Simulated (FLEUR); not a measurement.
Runs of FLEUR MaX-R8.1 (later development tree) on HoSb. Symmetry: Fm-3m, No. 225, cubic system. Conventional cell: a = 6.130 Å, b = 6.130 Å, c = 6.130 Å, α = 90.00°, β = 90.00°, γ = 90.00°. Ho (site symmetry m-3m) has 6 Sb at 3.06 Å as nearest neighbours. Around Sb (site symmetry m-3m) lie 6 Ho at 3.06 Å. 

```tsv
task	level	spin	muffin-tin radii	max iterations	mixing factor	mixer	mixer history	moment (μB)	V0 of scaled cells (Å³/atom)	B0 (GPa)
band structure	r2SCAN	collinear, ferromagnetic start	Ho 2.66, Sb 2.54 bohr	60	0.05	Anderson	15	3.87	-	-
band structure	LDA	collinear, ferromagnetic start	Ho 2.66, Sb 2.54 bohr	60	0.05	Anderson	15	(a)	-	-
equation of state	LDA	collinear, program default start	Ho 2.66, Sb 2.46 bohr	-	-	-	-	-	(b)	58
equation of state	r2SCAN	collinear, program default start	Ho 2.66, Sb 2.46 bohr	-	-	-	-	-	29.83	51
```

Alike in all rows: potentials or basis all-electron, FLAPW; cell as given; k mesh 8 × 8 × 8; smearing fermi-dirac 0.05 eV; kmax 4.1 1/bohr.

Q: Estimate the missing entries.

A: (a) 3.76; (b) 27.71.

Caveats: the magnetic or orbital state may not be the lowest; without U or exact exchange the f levels are misplaced, which can close gaps and shift moments and volumes; the meta-GGA is that of a development version, with a GGA for the radial functions and cores and without core tails (some runs).

Not every run made on this cell is shown here.

Wall time of the runs with 2 atoms in the input, where recorded: LDA band structure, 4 min on one thread of Arm Neoverse V1; r2SCAN band structure, 5.2 min on one thread of Arm Neoverse V2. Launch command: `inpgen -f crystal.txt -profile fastHighL; fleur_MPI; fleur_MPI (bands)`. Each time covers all that its run computed. The hosts were shared, so the times are rough.
